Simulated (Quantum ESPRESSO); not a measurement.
# CeO2 under changes of volume

One of the cells (13.175 Å³/atom); the others are scaled copies at fixed shape and fractional positions:

```
Ce O
1.0
     0.00000    2.70365    2.70365
     2.70365    0.00000    2.70365
     2.70365    2.70365    0.00000
Ce O
1 2
Direct
  0.00000 0.00000 0.00000
  0.75000 0.75000 0.75000
  0.25000 0.25000 0.25000
```

```yaml
Program: Quantum ESPRESSO 7.5
Functional: PBEsol
Potentials_or_basis: SSSP 1.3 efficiency PBE
Cutoff: 748 eV
Density_cutoff: 5987 eV
k_mesh: 9 × 9 × 9
Occupations: fermi-dirac, width 0.05 eV
Spin: collinear spin, ferromagnetic start
Starting_moments: "[1.0, 0.0, 0.0] μB"
```

```csv
volume (Å³/atom),energy over the lowest point (meV/atom),pressure (GPa),gap on the mesh (eV)
12.385,31.06,13.3,2.20
12.648,13.14,8.3,2.14
12.912,3.06,3.8,2.08
13.175,0.00,-0.3,2.02
13.439,?,?,?
13.702,12.12,-7.1,1.91
13.966,26.05,-10.0,1.85
```

**Question.** What does the run at 13.439 Å³/atom give?

**Answer.** Energy over the lowest point 3.23 meV/atom; pressure -3.9 GPa; gap on the mesh 1.96 eV.

Worked out: A Birch-Murnaghan fit of order 3 (a polynomial in V^(-2/3)) to the other rows has its minimum at 13.17 Å³/atom with B0 = V·E''(V) = 192 GPa and B' = 4.6. It gives 3.26 meV/atom at 13.439 Å³/atom, against the run's 3.23, and -dE/dV = -3.8 GPa, against -3.9. A straight line through the other rows of the gap, of slope -2.9 eV per unit of ln V, gives 1.96 eV, against the run's 1.96.

Energies are extrapolated to zero smearing.

Caveats: the potentials were made for another functional, which shifts forces and pressure; the magnetic or orbital state may not be the lowest; spin-orbit coupling is left out, which moves the levels of the heavy elements; an odd mesh through Γ misses points on the zone boundary, where band edges often lie; without U or exact exchange the f levels are misplaced, which can shift volumes.

Run times: 7 timed runs behind this (PBEsol single point; inputs of 3 atoms) took 1.7 to 3.1 min of wall time each (median 2.1 min), on one thread of Intel Xeon Platinum 8488C (Sapphire Rapids). Launch command: `OMP_NUM_THREADS=1 pw.x -in pw.in > pw.out`. The hosts were shared with other jobs, which can slow a run.
